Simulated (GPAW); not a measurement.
# SnSb (Stistaite) (R-3m) in GPAW: further runs

The runs below take SnSb (Stistaite) through single point, relaxation of cell and atoms, with PBE, PBEint.

Program: GPAW 26.7.0. These are calculated values, not measurements. Logs are shortened: lines on timing, memory, paths and dates and some standing lists are left out, and cuts for length are marked. The log counts tension as positive stress, the text compression.

## Step 1: The crystal as given

The structure is trigonal, space group R-3m (No. 166). The conventional cell has a = 4.307 Å, b = 4.307 Å, c = 10.721 Å, α = 90.00°, β = 90.00°, γ = 120.00°. Sb (site symmetry -3m) is surrounded by 6 Sn at 3.06 Å. Sn (site symmetry -3m) has 6 Sb at 3.06 Å as nearest neighbours.

## Step 2: Single point, PBE

Input file run.py:

```python
from ase.dft.bandgap import bandgap
from ase.io import read, write
from ase.units import GPa
from gpaw import GPAW, PW

atoms = read('SnSb.xyz')

calc = GPAW(mode=PW(600),
            xc='PBE',
            kpts={'size': (3, 3, 3), 'gamma': True},
            occupations={'name': 'fermi-dirac', 'width': 0.05},
            nbands=25,
            convergence={'density': 1e-05, 'energy': 1e-05},
            maxiter=75,
            txt='gpaw.txt')
atoms.calc = calc
energy = atoms.get_potential_energy()
forces = atoms.get_forces()
stress = atoms.get_stress()
calc.write('gs.gpw')
write('result.traj', atoms)
print(f'Energy: {energy:.6f} eV')
print('Forces (eV/A):')
print(forces.round(4))
print('Stress (GPa):', (stress / GPa).round(3))
print('Fermi level:', round(calc.get_fermi_level(), 4), 'eV')
print(f'Gap: {bandgap(calc)[0]:.4f} eV, direct: {bandgap(calc, direct=True)[0]:.4f} eV')
```

Input file SnSb.xyz:

```xyz
2
Lattice="2.1534146819 1.2432745463 3.5737473948 -2.1534146819 1.2432745463 3.5737473948 0.0000000000 -2.4865490925 3.5737473948" Properties=species:S:1:pos:R:3 pbc="T T T"
Sb     0.0000000000      0.0000000001      5.3606210922
Sn     0.0000000000      0.0000000000      0.0000000000
```

Potentials or basis: GPAW PAW data sets (gpaw-data 1.2.1), pw.

On the command line:

```sh
$ OMP_NUM_THREADS=1 python run.py
```

gpaw.txt:

```text
__  _  _
 | _ |_)|_||  |
 |__||  | ||/\| - 26.7.0

Input parameters:
  mode=PW(ecut=600.0),
  convergence={'density': 1e-05, 'energy': 1e-05},
  kpts=MonkhorstPack(size=(3, 3, 3), gamma=True),
  maxiter=75,
  nbands=25,
  occupations=Occupations(name='fermi-dirac', width=0.05),
  xc=XC(name='PBE')

Diagonalizing LCAO Hamiltonian
Converting LCAO to pw mode

       Sb

       Sn

Atoms  # Å, Bohr magnetons
|   | symbol |        x |        y |        z |    initial magnetic moments |
|---|--------|----------|----------|----------|-----------------------------|
| 0 |     Sb | 0.000000 | 0.000000 | 5.360621 | ( 0.0000,  0.0000,  0.0000) |
| 1 |     Sn | 0.000000 | 0.000000 | 0.000000 | ( 0.0000,  0.0000,  0.0000) |

Unit cell  # Å
| periodic |         x |         y |        z |  lengths |    angles |
|----------|-----------|-----------|----------|----------|-----------|
|      yes |  2.153415 |  1.243275 | 3.573747 | 4.353688 | 59.289200 |
|      yes | -2.153415 |  1.243275 | 3.573747 | 4.353688 | 59.289200 |
|      yes |  0.000000 | -2.486549 | 3.573747 | 4.353688 | 59.289200 |

Number of symmetries: 12
Symmetry operations  # r_c * U_cc + t_c -> r_c
|    | kind |            matrix            |
|----|------|------------------------------|
|  0 |  E   |  1, 0, 0,  0, 1, 0,  0, 0, 1 |
|  1 |  σ   |  1, 0, 0,  0, 0, 1,  0, 1, 0 |
|  2 |  σ   |  0, 1, 0,  1, 0, 0,  0, 0, 1 |
|  3 |  C3  |  0, 1, 0,  0, 0, 1,  1, 0, 0 |
|  4 |  C3  |  0, 0, 1,  1, 0, 0,  0, 1, 0 |
|  5 |  σ   |  0, 0, 1,  0, 1, 0,  1, 0, 0 |
|  6 |  C2  |  0, 0,-1,  0,-1, 0, -1, 0, 0 |
|  7 |  S6  |  0, 0,-1, -1, 0, 0,  0,-1, 0 |
|  8 |  S6  |  0,-1, 0,  0, 0,-1, -1, 0, 0 |
|  9 |  C2  |  0,-1, 0, -1, 0, 0,  0, 0,-1 |
| 10 |  C2  | -1, 0, 0,  0, 0,-1,  0,-1, 0 |
| 11 |  i   | -1, 0, 0,  0,-1, 0,  0, 0,-1 |

BZ-sampling:
  Number of BZ points: 27
  Number of IBZ points: 6

  Monkhorst-Pack size: [3, 3, 3]
  Monkhorst-Pack shift: [0, 0, 0]

K-points  # in reciprocal-cell coordinates
|   |                                coordinates |     weight |
|---|--------------------------------------------|------------|
| 0 | (  0.00000000,   0.00000000,   0.00000000) | 0.03703704 |
| 1 | (  0.33333333,   0.00000000,  -0.33333333) | 0.22222222 |
| 2 | (  0.33333333,   0.00000000,   0.00000000) | 0.22222222 |
| 3 | (  0.33333333,   0.33333333,  -0.33333333) | 0.22222222 |
| 4 | (  0.33333333,   0.33333333,   0.00000000) | 0.22222222 |
| 5 | (  0.33333333,   0.33333333,   0.33333333) | 0.07407407 |

Plane wave coefficients: 1929
Cutoff: 600.0 eV

Spin-components: 1 (collinear spins)
Bands:           25
Projectors:      12
Spin-degeneracy: 2
Datatype:        complex128

Parallelization:
  kpt:    1
  domain: 1
  band:   1

Density:
  Valence electrons: 29.0
  Components: 1
  Grid points: [25 25 25]
  Charge: 0.0  # |e|

Potential:
  Grid points: [25 25 25]

species:
  Sb:
    name:    Antimony
    Z:       51.0
    valence: 15
    core:    36
    charge:  0.0  # [|e|]
    compensation charges:
      type: gauss
      rc: 0.36  # [Å]
      lmax: 2
    cutoffs:
      filter: 2.23  # [Å]
      core: 2.23  # [Å]
    projectors
    | kind |    occ | energy [eV] | rcut [Å] |
    |------|--------|-------------|----------|
    |   5s |  2.000 |     -12.815 |    1.154 |
    |   5p |  3.000 |      -4.830 |    1.233 |
    |   4d | 10.000 |     -33.514 |    1.196 |
    |    s |        |      14.396 |    1.154 |
    |    p |        |      22.381 |    1.233 |
    |    d |        |      -6.303 |    1.196 |

    Using partial waves for Sb as LCAO basis

  Sn:
    name:    Tin
    Z:       50.0
    valence: 14
    core:    36
    charge:  0.0  # [|e|]
    compensation charges:
      type: gauss
      rc: 0.38  # [Å]
      lmax: 2
    cutoffs:
      filter: 2.23  # [Å]
      core: 2.35  # [Å]
    projectors
    | kind |    occ | energy [eV] | rcut [Å] |
    |------|--------|-------------|----------|
    |   5s |  2.000 |     -10.538 |    1.201 |
    |   5p |  2.000 |      -3.696 |    1.270 |
    |   4d | 10.000 |     -25.845 |    1.185 |
    |    s |        |      16.674 |    1.201 |
    |    p |        |      23.515 |    1.270 |
    |    d |        |       1.367 |    1.185 |

    Using partial waves for Sn as LCAO basis

Reference energy: -344292.251555  # eV

eigensolver:
  PPCG
  Converge bands: occupied
  niter=2

density mixing:
  MSR1-Mixer
  Pratt-step length: 0.05
  Maximum mixing coefficient: 0.75
  Old densities: 10
  SVD Regularization: 0.005
  Good broyden scale: 1.0
  Trust region scale: 1.0
  Backstep threshold: 4.0
  History deletion threshold: 6.0
  Fourier metric: weight=20.0, sigma=0.015

occupation numbers:
  Fermi-Dirac:
    width: 0.0500  # eV

poisson solver:
  ecut: 4800.0  # eV

xc functional:
  name: PBE with 2 nearest neighbor stencil

convergence criteria:
- Maximum integral of absolute [dens]ity change: 1e-05 electrons / valence electron
- Maximum [total energy] change in last 3 cyles: 1e-05 eV / valence electron
- Maximum integral of absolute [eigenst]ate change: 4e-08 eV^2 / valence electron
maximum number of iterations: 75

SCF iterations
|iter     | |      energy | eigst |  dens |
|---------|-|-------------|-------|-------|
|iter:   1| |   -8.308327 | +0.17 |       |
|iter:   2| |   -8.311114 | -2.20 | -1.67 |
|iter:   3| |   -8.308652 | -2.76 | -1.70 |
|iter:   4| |   -8.311391 | -3.66 | -2.20 |
|iter:   5| |   -8.311601 | -4.61 | -2.79 |
|iter:   6| |   -8.311638c| -5.64 | -3.35 |
|iter:   7| |   -8.311643c| -6.74 | -3.97 |
|iter:   8| |   -8.311643c| -7.87c| -4.71 |
|iter:   9| |   -8.311643c| -8.59c| -5.39c|

Converged in 9 steps
Energy contributions relative to reference atoms: (reference = -344292.251555)

Energy contributions:
  Kinetic:           6.432440
  Coulomb:          -6.359143
  Zero:              0.182279
  External:          0.000000
  Xc:               -8.551436
  Entropy:          -0.031566
  Spinorbit:         0.000000
  ----------------------------
  Free energy:      -8.327426
  Extrapolated:     -8.311643

dipole moment: (-0.000000, 0.000000, -36.240477)  # |e|*Ang

Fermi level: 6.296
Eigenvalues  # (at kpt = [0.000, 0.000, 0.000])
| band index |      eig [eV] | occ [0-2] |
|------------|---------------|-----------|
|          0 |       -22.052 |     2.000 |
|        ... |               |           |
|          7 |       -14.631 |     2.000 |
|          8 |       -14.631 |     2.000 |
|          9 |       -14.624 |     2.000 |
|         10 |        -4.965 |     2.000 |
|         11 |         4.407 |     2.000 |
|         12 |         5.841 |     2.000 |
[... 8 lines left out ...]
|         21 |        13.860 |     0.000 |
|         22 |        14.754 |     0.000 |
|        ... |               |           |
|         24 |        16.213 |     0.000 |

No gap
No difference between direct/indirect transitions

Forces  # eV/Ang
|        x |        y |        z |
|----------|----------|----------|
|  0.00000 | -0.00000 | -0.00000 |  # Sb   0
| -0.00000 |  0.00000 | -0.00000 |  # Sn   1

Stress tensor  # eV/Ang^3
|         x |         y |         z |
|-----------|-----------|-----------|
| -0.008168 | -0.000000 |  0.000000 |
|  0.000000 | -0.008168 |  0.000000 |
|  0.000000 |  0.000000 | -0.029912 |

# Writing to gs.gpw (mode='')
```

Wall time 5.3 s (1 thread of Arm Neoverse V2, shared host); peak memory 0.15 GiB.

The run converged, but some of its settings lie outside the range that counts as converged, so its numbers aren't taken as properties of the crystal.

Results:

* Free energy: -8.3274 eV
* Pressure: 2.5 GPa
* Band gap on the k mesh: none (metal or under the smearing width)

Caveat: the k mesh is coarse (spacing up to 0.59 Å⁻¹), so the values aren't converged.

## Step 3: Relaxation of cell and atoms, PBEint

Input file run.py:

```python
from ase import Atoms
from ase.filters import FrechetCellFilter
from ase.io import write
from ase.optimize import BFGS
from gpaw import GPAW, PW, setup_paths

setup_paths.insert(0, '.')

atoms = Atoms(['Sb', 'Sn'],
              cell=[[2.1534146819, 1.2432745463, 3.5737473948],
                    [-2.1534146819, 1.2432745463, 3.5737473948],
                    [0.0, -2.4865490925, 3.5737473948]],
              scaled_positions=[[0.5, 0.5, 0.5],
                                [0.0, 0.0, 0.0]],
              pbc=True)

calc = GPAW(mode=PW(600),
            xc='GGA_X_PBEINT+GGA_C_PBEINT',
            kpts={'size': (5, 5, 5), 'gamma': True},
            occupations={'name': 'fermi-dirac', 'width': 0.05},
            nbands=25,
            convergence={'density': 1e-06, 'energy': 1e-06, 'eigenstates': 1e-10},
            maxiter=150,
            txt='gpaw.txt')
atoms.calc = calc
opt = BFGS(FrechetCellFilter(atoms), trajectory='relax.traj', logfile='-')
done = opt.run(fmax=0.01, steps=40)
calc.write('gs.gpw')
write('result.traj', atoms)
print('Converged:', done)
print('Cell:', atoms.cell.cellpar().round(4))
print('Volume:', round(atoms.get_volume(), 4))
print(atoms.get_scaled_positions().round(5))
```

Potentials or basis: PAW data sets generated in the run's folder for this functional, pw.

On the command line:

```sh
$ gpaw-setup -f GGA_X_PBEINT+GGA_C_PBEINT Sb Sn
$ OMP_NUM_THREADS=1 python run.py
```

Run time: 65 s. Hardware: 1 thread of Arm Neoverse V2, shared host; peak memory 0.24 GiB.

The run converged. Its results:

```yaml
Free_energy: -8.9934 eV
Relaxed_volume: 28.20 Å³/atom
Relaxed_cell: a = 4.305 Å, b = 4.305 Å, c = 4.305 Å, α = 59.99°, β = 59.99°, γ = 59.99°
Space_group_after_relaxing_to_0.05_Å: Fm-3m (No. 225)
Energy_gained_by_relaxing: 2.3 meV/atom
Ionic_steps: 5
Pressure_after_relaxing: 0.0 GPa
Band_gap_on_the_k_mesh: none (metal or under the smearing width)
```

Step by step:
| step | energy change (eV) | largest force (eV/Å) | pressure (GPa) | volume (Å³) |
| --- | --- | --- | --- | --- |
| 1 | 0.0000 | 0.0000 | -0.99 | 57.41 |
| 2 | -0.0014 | 0.0000 | -0.79 | 57.19 |
| 3 | -0.0041 | 0.0000 | 0.13 | 56.28 |
| 4 | -0.0041 | 0.0000 | 0.11 | 56.30 |
| 5 | -0.0046 | 0.0000 | -0.01 | 56.41 |

Final structure:
```cif
data_structure
_symmetry_space_group_name_H-M 'P 1'
_symmetry_Int_Tables_number 1
_cell_length_a 4.3053
_cell_length_b 4.3053
_cell_length_c 4.3053
_cell_angle_alpha 59.986
_cell_angle_beta 59.986
_cell_angle_gamma 59.986
_cell_volume 56.41
loop_
_atom_site_label
_atom_site_type_symbol
_atom_site_fract_x
_atom_site_fract_y
_atom_site_fract_z
_atom_site_occupancy
Sb1 Sb 0.50000 0.50000 0.50000 1
Sn1 Sn 0.00000 0.00000 0.00000 1
```

Levels at points of the mesh, in eV from the Fermi level:
| k point | band 13 | band 14 | band 15 | band 16 | band 17 | band 18 |
| --- | --- | --- | --- | --- | --- | --- |
| (0.00, 0.00, 0.00) | -0.84 | -0.84 | -0.84 | 4.60 | 4.60 | 4.60 |

Caveat: the real-space grid changes only in steps as the cell moves. Spin-orbit coupling is left out, which matters for the levels of Sb.
